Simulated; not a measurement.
# NiF2: two electronic states of one cell

Aim: solve NiF2 (a database structure at a slightly changed volume) from each of its saved states, at one geometry and mesh, and see which is lowest and how they differ.

Method: DFT, r2SCAN, plane waves, PAW.

### Step 1. Geometry

The structure is tetragonal, space group P4_2/mnm (No. 136). The conventional cell has a = 4.719 Å, b = 4.719 Å, c = 3.130 Å, α = 90.00°, β = 90.00°, γ = 90.00°. F (site symmetry m2m) has 3 Ni at 2.03 to 2.04 Å as nearest neighbours. Around Ni (site symmetry mmm) lie 6 F at 2.03 to 2.04 Å.

The coordinates stand in the input below.

The states: A, Ni9 down, Ni10 down, Ni11 up, Ni12 up (collinear spin); B, Ni9 up, Ni10 down, Ni11 up, Ni12 down (collinear spin). Each run reads its own saved solution as saved_state.

### Step 2. State A: the run

input.yaml reads:

```yaml
crystal:
  lattice:
    - [9.43811969, 0.0, 0.0]
    - [0.0, 4.71905984, 0.0]
    - [0.0, 0.0, 3.12959824]
  atoms:
    - { symbol: F, position: [0.151845, 0.30369, 0.0] }
    - { symbol: F, position: [0.651845, 0.30369, 0.0] }
    - { symbol: F, position: [0.098155, 0.80369, 0.5] }
    - { symbol: F, position: [0.598155, 0.80369, 0.5] }
    - { symbol: F, position: [0.348155, 0.69631, 0.0] }
    - { symbol: F, position: [0.848155, 0.69631, 0.0] }
    - { symbol: F, position: [0.401845, 0.19631, 0.5] }
    - { symbol: F, position: [0.901845, 0.19631, 0.5] }
    - { symbol: Ni, position: [0.0, 0.0, 0.0] }
    - { symbol: Ni, position: [0.5, 0.0, 0.0] }
    - { symbol: Ni, position: [0.25, 0.5, 0.5] }
    - { symbol: Ni, position: [0.75, 0.5, 0.5] }
  symmetry: { detect: false, time_reversal: true }
kpoints:
  mp_grid: { grid: [2, 4, 6], shift: [0, 0, 0] }
  band_path:
    path:
      - [0.0, 0.0, 0.0]
      - [0.0, 0.5, 0.0]
      - [1.0, 0.5, 0.0]
      - [0.0, 0.0, 0.0]
      - [0.0, 0.0, 0.5]
      - [0.0, 0.5, 0.5]
      - [1.0, 0.5, 0.5]
      - [0.0, 0.0, 0.5]
      - [0.0, 0.5, 0.0]
      - [0.0, 0.5, 0.5]
      - [1.0, 0.5, 0.0]
    npoints: 6
magnetization:
  spin_polarized: true
scf:
  occupations: { method: gaussian, width: 0.1979 }
  lower_state_search: "off"
  max_iter: 200
hamiltonian:
  pseudopotentials: { kind: paw }
  xc: r2scan
basis:
  ecutwfc: 500
  fft_grid_basis: typed
output:
  forces: true
  stress: true
  eigenvalues: true
  bader: true
  populations: true
  elf: true
  write_potential: true
  volumetric_format: npy
  dos:
    e_range: [-12, 8]
    de: 0.05
    projected: { site_lists: { F: [F], Ni: [Ni] } }
checkpoint:
  read: saved_state
```

### Step 4. State B: the run

input.yaml reads:

```yaml
crystal:
  lattice:
    - [9.43811969, 0.0, 0.0]
    - [0.0, 4.71905984, 0.0]
    - [0.0, 0.0, 3.12959824]
  atoms:
    - { symbol: F, position: [0.151845, 0.30369, 0.0], spin: 0.0 }
    - { symbol: F, position: [0.651845, 0.30369, 0.0], spin: 0.0 }
    - { symbol: F, position: [0.098155, 0.80369, 0.5], spin: 0.0 }
    - { symbol: F, position: [0.598155, 0.80369, 0.5], spin: 0.0 }
    - { symbol: F, position: [0.348155, 0.69631, 0.0], spin: 0.0 }
    - { symbol: F, position: [0.848155, 0.69631, 0.0], spin: 0.0 }
    - { symbol: F, position: [0.401845, 0.19631, 0.5], spin: 0.0 }
    - { symbol: F, position: [0.901845, 0.19631, 0.5], spin: 0.0 }
    - { symbol: Ni, position: [0.0, 0.0, 0.0], spin: 2.0 }
    - { symbol: Ni, position: [0.5, 0.0, 0.0], spin: -2.0 }
    - { symbol: Ni, position: [0.25, 0.5, 0.5], spin: 2.0 }
    - { symbol: Ni, position: [0.75, 0.5, 0.5], spin: -2.0 }
kpoints:
  mp_grid: { grid: [2, 4, 6], shift: [0, 0, 0] }
magnetization:
  spin_polarized: true
scf:
  occupations: { method: gaussian, width: 0.1979 }
  lower_state_search: "off"
  max_iter: 200
hamiltonian:
  pseudopotentials: { kind: paw }
  xc: r2scan
basis:
  ecutwfc: 500
  fft_grid_basis: typed
output:
  forces: true
  stress: true
  eigenvalues: true
  bader: true
  populations: true
  elf: true
  write_potential: true
  volumetric_format: npy
  dos:
    e_range: [-12, 8]
    de: 0.05
    projected: { site_lists: { F: [F], Ni: [Ni] } }
checkpoint:
  read: saved_state
```

(Steps that only read results are left out.)

**Question.** What will these runs give? Wanted: for each run, free energy; largest site moment; size of the net moment; gap; pressure; largest force.

The runs gave:

| state | free energy (meV/atom) | largest site moment (μB) | size of the net moment (μB/cell) | gap (eV) | pressure (GPa) | largest force (eV/Å) | SCF cycles |
| --- | --- | --- | --- | --- | --- | --- | --- |
| A | 0.0 | 1.72 | 0.00 | 3.00 | -6.1 | 0.05 | 10 |
| B | 4.2 | 1.73 | 0.00 | 2.95 | -5.9 | 0.09 | 14 |

**Reading.** State A wins by 4.2 meV per atom over B. Gaps that take in a band path and gaps read on the mesh alone aren't sampled alike. Every run converged, so convergence alone does not show that a state is the lowest.

Limits of this run: gaps of Fe, Co and Ni magnets can come out low on these datasets.

Cost: of two timed runs behind this (inputs of 12 atoms), the shorter took 2.6 min of wall time and the longer 3.8 min, on 2 threads (processor not recorded). The program was a development build.
